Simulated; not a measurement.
# VClO (Pmmn): a series of runs, part 2 of 2

Earlier steps stand in the parts before.

## 4. Single point, PBEsol, collinear spin, antiferromagnetic start

File input.yaml:

```yaml
crystal:
  lattice:
    - [3.3, 0.0, 0.0]
    - [0.0, 3.78, 0.0]
    - [0.0, 0.0, 7.91]
  atoms:
    - { symbol: V, position: [0.5, 0.0, 0.8852], spin: 2.0 }
    - { symbol: V, position: [0.0, 0.5, 0.1148], spin: -2.0 }
    - { symbol: Cl, position: [0.0, 0.0, 0.6721] }
    - { symbol: Cl, position: [0.5, 0.5, 0.3279] }
    - { symbol: O, position: [0.0, 0.0, 0.0458] }
    - { symbol: O, position: [0.5, 0.5, 0.9542] }
hamiltonian:
  xc: pbesol
  pseudopotentials: { kind: paw }
magnetization:
  spin_polarized: true
kpoints:
  mp_grid: { grid: [8, 7, 4] }
scf:
  occupations: { method: fermi_dirac, width: 0.05 }
output:
  forces: true
  stress: true
  eigenvalues: true
```

Potentials or basis: built-in PAW.

Launch:

```console
$ dft run input.yaml --threads 2 --pin off --max-ram 5632MiB --backend cpu --events-out ev --progress --plain --runs-dir out
```

Log:

```text
Warning: RAYON_NUM_THREADS=2 ignored (pool sized by the plan → 2); use --threads N
Engine: dft, aarch64-unknown-linux-gnu
Pseudopotentials: kind: paw
Pseudopotential: V, paw, valence charge 13, recommended cutoff 420 eV (normal), V.paw
Pseudopotential: Cl, paw, valence charge 7, recommended cutoff 420 eV (normal), Cl.paw
Pseudopotential: O, paw, valence charge 6, recommended cutoff 420 eV (normal), O.paw
Functional definition: PBEsol
  exchange = pbesol_x
  correlation = pbesol_c
Crystal: 6 atoms, lattice volume = 98.669 Å³
Basis set: ecut = 420 eV, 1957 PW (Γ), exchange–correlation on 48×54×108 points (8 copies of the dense FFT grid, shifted against one another)
Bands: 34, of which v1, the nominal top of the filled ones, is band 26 counted from 1 (25 counted from 0)
Symmetry: 4 space group operations
Space group: Pmm2 (ITA 25), of the structure as read, at distance tolerance 4.6e-5 Å
Magnetic group: BNS 59.408 (UNI 506), of the structure as read, at distance tolerance 4.6e-5 Å
k-points: 60 of 224 (time reversal used)
Non-local potential: V, projectors of the file, l = 0: 3, l = 1: 2, l = 2: 3, l = 3: 1
Non-local potential: Cl, projectors of the file, l = 0: 2, l = 1: 2, l = 2: 2
Non-local potential: O, projectors of the file, l = 0: 2, l = 1: 2, l = 2: 1
PAW form: soft (Blöchl's): semilocal exchange-correlation on the pseudo side does not see the compensation charge
PAW frozen core: V, regenerated for the run's functional, and the local potential with it (the file was generated under x = pbe(κ = 0.804, μ = 0.2195149727645171), c = pbe(β = 0.06672455060314922))
PAW frozen core: Cl, regenerated for the run's functional, and the local potential with it (the file was generated under x = pbe(κ = 0.804, μ = 0.2195149727645171), c = pbe(β = 0.06672455060314922))
PAW frozen core: O, regenerated for the run's functional, and the local potential with it (the file was generated under x = pbe(κ = 0.804, μ = 0.2195149727645171), c = pbe(β = 0.06672455060314922))
PAW one-centre angular grid: V, 590 points (default); XC on 64 Gauss nodes
PAW one-centre angular grid: Cl, 110 points (default); XC on 64 Gauss nodes
PAW one-centre angular grid: O, 110 points (default); XC on 64 Gauss nodes
[... 18 lines left out ...]
SCF iter   9: F=—  HF=-9019.512713 eV  |F-HF|=—  |Δ(HF+E_count)|=   9.89e-5  Δρ=8.48e-5 (↑7.96e-5 ↓8.48e-5)  dr2=3.80e-5  dr2_m=1.01e-6  M=0.000 μB ∫|m|=4.046 μB  β_m=0.97  ethr=9.84e-7  ⟨swp⟩=2.0  Hψ=5803  notcnv=0  defer=196
SCF iter  10: F=—  HF=-9019.512728 eV  |F-HF|=—  |Δ(HF+E_count)|=   1.45e-5  Δρ=7.23e-5 (↑3.61e-5 ↓7.23e-5)  dr2=9.36e-6  dr2_m=1.16e-6  M=-0.001 μB ∫|m|=4.046 μB  β_m=0.87  ethr=7.31e-8  ⟨swp⟩=2.0  Hψ=6075  notcnv=0  defer=196
SCF iter  11: F=—  HF=-9019.512729 eV  |F-HF|=—  |Δ(HF+E_count)|=   9.44e-7  Δρ=3.44e-5 (↑3.44e-5 ↓2.30e-5)  dr2=2.32e-6  dr2_m=3.06e-7  M=0.000 μB ∫|m|=4.046 μB  β_m=0.78  ethr=1.80e-8  ⟨swp⟩=2.0  Hψ=6763  notcnv=0  defer=196
SCF iter  12: F=—  HF=-9019.512729 eV  |F-HF|=—  |Δ(HF+E_count)|=   2.85e-7  Δρ=1.17e-5 (↑1.17e-5 ↓1.07e-5)  dr2=4.31e-7  dr2_m=3.73e-8  M=-0.000 μB ∫|m|=4.046 μB  β_m=0.89  ethr=4.46e-9  ⟨swp⟩=2.0  Hψ=6706  notcnv=0  defer=196
SCF iter  13: F=—  HF=-9019.512729 eV  |F-HF|=—  |Δ(HF+E_count)|=         —  Δρ=5.50e-6 (↑5.50e-6 ↓5.48e-6)  dr2=1.48e-7  dr2_m=5.45e-9  M=0.000 μB ∫|m|=4.046 μB  β_m=0.89  ethr=8.28e-10  ⟨swp⟩=2.0  Hψ=5822  notcnv=0  defer=196
Mixer restart at iter 13: flushing history
SCF iter  14: F=—  HF=-9019.512729 eV  |F-HF|=—  |Δ(HF+E_count)|=   3.54e-8  Δρ=4.61e-6 (↑4.61e-6 ↓4.42e-6)  dr2=6.84e-8  dr2_m=3.01e-9  M=-0.000 μB ∫|m|=4.046 μB  β_m=0.79  ethr=2.85e-10  ⟨swp⟩=2.0  Hψ=6183  notcnv=0  defer=196
SCF iter  15: F=-9019.512729 eV  HF=-9019.512729 eV  |F-HF|=3.34e-9  |Δ(HF+E_count)|=   1.55e-9  Δρ=1.95e-6 (↑1.79e-6 ↓1.95e-6)  dr2=2.80e-8  dr2_m=3.59e-10  M=0.000 μB ∫|m|=4.046 μB  ethr=1.32e-10  ⟨swp⟩=8.3  Hψ=16414  notcnv=0
SCF 1 converged in 15 iterations: F = -9019.512729 eV  dr2 = 2.80e-8
WARN: an SCF from ferromagnetic starting moments (-2.00, -2.00, 0.00, 0.00, 0.00, 0.00 Bohr magnetons, atom by atom) was not made, by what the run has read of turns of its moments that order reads lower: the deck asks for what bars it, or types moments that do (magnetization.spin_polarized, in the input reference, names some of the keys), or the run goes by scf.lower_state_search: light, the default, which as a rule tries one only behind a close that has lost an order of both signs, or on which an open d or half-filled 4f shell of a PAW file has lost a moment that was set nearer to Hund's than to what is left; or, under a Hubbard U, one that names an f shell that the input leaves bare beside given moments, or a larger moment for a shell of low spin that is given one. standard, with a start from the atoms, tries one behind each close (in a relaxation, ahead of its steps or at their end). To set out from that order, type those moments (crystal.atoms[].spin; where shells were raised to Hund's moment, beside crystal.symmetry.detect: false) under scf.lower_state_search: light. The bands of the close that named these starting moments, or of the one ahead of a search that led to it (under cold or Methfessel-Paxton smearing those of the Gaussian ahead of it) read a cost of -48.28 meV for the turn to them, carried on from a small turn (-48.28 by the pairs of d shells alone)
SCF converged after 15 iterations
Magnetization: 0.0000 μB (26.0000 up, 26.0000 down)
Absolute magnetization: 4.0488 μB (∫|ρ↑−ρ↓|, with the PAW one-centre terms)
Spin contamination: 1.8255 ħ² per cell (⟨S²⟩ above its minimum at these occupations)
Per-site moments (μB) at R_I (Å): [(1.4500946264414303, 0.811481625499087), (-1.4500781543436185, 0.811481625499087), (-0.007825751305595244, 0.9729945698953251), (0.007826644470885413, 0.9729945698953252), (0.03785296378929494, 0.811481625499087), (-0.03785102756376937, 0.811481625499087)]
Free energy (F): -9019.512729 eV
Harris-Foulkes:  -9019.512729 eV  (|F-HF|=3.34e-9)
Internal energy: -9019.466530 eV  (E = F + TS)
E sigma→0 (E₀):  -9019.489629 eV
Entropy (-TS):   -0.046199 eV (-7.700 meV/atom)
Fermi energy:    7.486305 eV
--- Per-component energies (eV) ---
  E_band       = -590.024138
  E_kinetic    = 1338.361314
  E_local      = -6491.011396  (includes V_loc(G=0)·N_el)
  E_nonlocal   = 69.201982
  E_hartree    = 2854.608720
  E_xc         = -613.343649
  E_vxc        = -755.122866  (∫ρ·V_xc dr)
  E_paw        = -3761.947618  (= ΣΔE_a)
  E_vpaw       = -460.671845  (= ΣTr[D̂ρ^β])
  E_aug_tail   = 0.005667  (compensation charges beyond the density's cutoff)
  E_ewald      = -2415.868349
  E_core_change = 0.526798  (= ΣΔE_core)
  E_smearing   = -0.046199  (= −TS)
  E_closure    = 0.000000  (closes the sum)
  Σ components = -9019.512729   (vs F -9019.512729, Δ=0.00e0)
--- Forces (eV/Å), atoms counted from 1 ---
  atom   1  V      0.00000000     0.00000000     0.09443164
  atom   2  V      0.00000000     0.00000000    -0.09450328
  atom   3  Cl     0.00000000     0.00000000     0.34810520
  atom   4  Cl     0.00000000     0.00000000    -0.34811902
  atom   5  O      0.00000000     0.00000000     0.17181149
  atom   6  O      0.00000000     0.00000000    -0.17176317
  max |Σ_I F_I| component: 3.71e-5 eV/Å
--- Stress (GPa, compression-positive) ---
       -1.820442       0.000000       0.000000
        0.000000      -4.440261       0.000000
        0.000000       0.000000      -2.408714
  P = ⅓ Tr σ = -2.8898 GPa (-28.898 kbar)
--- Band table (eV; the first three rows and the last of 120) ---
  k-point 0 ↑: bands = ["-57.9060", "-56.0837", "-31.9901", "-31.8382", "-31.7750", "-30.3807", "-29.9604", "-29.8711", "-12.6522", "-11.4588", "-8.6557", "-8.4941", "0.5580", "0.8921", "1.3668", "1.4314", "2.9559", "3.0404", "3.7880", "3.9134", "3.9194", "4.2079", "4.2710", "4.6394", "6.6955", "6.8303", "8.3422", "8.7090", "8.8929", "9.4669", "9.6738", "9.8051", "10.4686", "10.5339"]
  k-point 1 ↑: bands = ["-57.9060", "-56.0837", "-31.9901", "-31.8382", "-31.7750", "-30.3807", "-29.9604", "-29.8711", "-12.6518", "-11.4588", "-8.6959", "-8.4524", "0.5581", "0.7701", "1.3680", "1.5621", "3.0177", "3.1085", "3.7587", "3.9553", "3.9808", "4.0540", "4.2039", "4.5900", "6.6955", "6.8385", "8.3332", "8.7179", "8.8928", "9.4541", "9.6690", "9.8133", "10.4824", "10.5923"]
  k-point 2 ↑: bands = ["-57.9060", "-56.0837", "-31.9901", "-31.8382", "-31.7750", "-30.3807", "-29.9604", "-29.8711", "-12.6513", "-11.4588", "-8.7255", "-8.4213", "0.5579", "0.6813", "1.3688", "1.6545", "2.9966", "3.4423", "3.6621", "3.7372", "3.9836", "4.0580", "4.1993", "4.5288", "6.6955", "6.8460", "8.3242", "8.7279", "8.8927", "9.4442", "9.6643", "9.8213", "10.4959", "10.6337"]
  k-point 59 ↓: bands = ["-57.9000", "-56.0773", "-32.0191", "-31.8585", "-31.8199", "-30.4139", "-29.9607", "-29.9402", "-11.6099", "-11.5610", "-8.0940", "-8.0832", "-0.0520", "-0.0452", "1.7787", "1.9975", "2.1392", "2.1864", "2.7543", "2.7552", "3.1310", "3.2708", "3.8795", "3.9052", "7.1103", "7.3060", "7.7694", "8.4725", "9.4688", "9.6412", "9.7449", "10.1562", "10.4865", "11.1033"]
```

It took 29 s on 2 threads of Arm Neoverse V2, shared host; peak memory 0.56 GiB.

Results:

```
Free energy            : -9019.5127 eV
Pressure               : -2.9 GPa
Largest force          : 0.348 eV/Å
Band gap on the k mesh : none (metal or under the smearing width)
Net moment             : 0.00 μB per cell
Absolute moment        : 4.05 μB per cell
Site moments           : V +1.45, -1.45; Cl -0.01, +0.01; O +0.04, -0.04 μB
```

Forces on the atoms (eV/Å):
```
V    0.000  0.000  0.094
V    0.000  0.000 -0.095
Cl   0.000  0.000  0.348
Cl   0.000  0.000 -0.348
O    0.000  0.000  0.172
O    0.000  0.000 -0.172
```

Caveat: the magnetic or orbital state may not be the lowest; semilocal functionals often make such compounds metallic where correlation or magnetic order opens a gap, which also shifts bond lengths; the PAW data sets come from PBE, with cores solved anew for the run's functional, which leaves a small shift of forces and pressure. With open d or f shells a metallic result of PBEsol can be an artefact of self-interaction; +U or a hybrid may open a gap.
